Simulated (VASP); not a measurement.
Runs of VASP 6.6.1 on SrC2. It takes space group C2/c (No. 15, monoclinic). The conventional cell has a = 6.957 Å, b = 4.386 Å, c = 7.723 Å, α = 90.00°, β = 107.74°, γ = 90.00°. Around Sr (site symmetry 2) lie 8 C at 2.73 to 2.93 Å. C (site symmetry 1) has 1 C at 1.26 Å as nearest neighbours. The cell comes from a database or a generator and needn't be the stable form of this composition.

```csv
level,potentials or basis,k mesh,cutoff (eV),smearing,further INCAR settings,gap on the mesh (eV),pressure (GPa),largest force (eV/Å)
r2SCAN,"VASP PAW PBE potentials, release 64 (Sr_sv, C)",8 × 8 × 4,520,gaussian 0.02 eV,ALGO = Normal; EDIFF = 1e-06,(b),1.2,0.67
PBEsol,"VASP PAW PBE potentials, release 64 (Sr_sv, C)",8 × 8 × 4,520,gaussian 0.5 eV,ALGO = Fast; EDIFF = 1e-06,2.01,0.1,0.01
PBEsol,"VASP PAW PBE potentials, release 64 (Sr_sv, C)",8 × 8 × 4,700,gaussian 0.02 eV,ALGO = Fast; EDIFF = 1e-06,2.01,0.0,0.01
PBEsol,"VASP PAW PBE potentials, release 64 (Sr_sv, C_h)",8 × 8 × 4,900,gaussian 0.02 eV,ALGO = Fast; EDIFF = 1e-06,2.01,-0.1,(a)
PBEsol,"VASP PAW PBE potentials, release 64 (Sr_sv, C)",12 × 12 × 6,520,gaussian 0.02 eV,ALGO = Fast; EDIFF = 1e-06,2.01,0.1,0.01
```

Alike in all rows: task single point; no spin polarisation; cell as given.

Question: Estimate the missing entries.

Answer: (a) 0.10; (b) 2.48.

Caveats: the PAW data sets were made with another functional, which shifts forces and pressure a little; the cutoff is under 1.25 times the usual one of these potentials, so pressure, stress and relaxed cells hold a basis-set (Pulay) error (some runs).

A k mesh can miss the band edges, and the runs leave out spin-orbit coupling on Sr.

Wall time of the runs with 6 atoms in the input: r2SCAN single point, 6.5 min; PBEsol single point (4 runs), 3.3 to 10 min each. They ran on one MPI rank of Intel Xeon 6975P-C (Granite Rapids). Launch command: `mpirun -np 1 vasp_std > vasp.out`. This isn't a like-for-like benchmark. The hosts were shared with other jobs, which can slow a run.
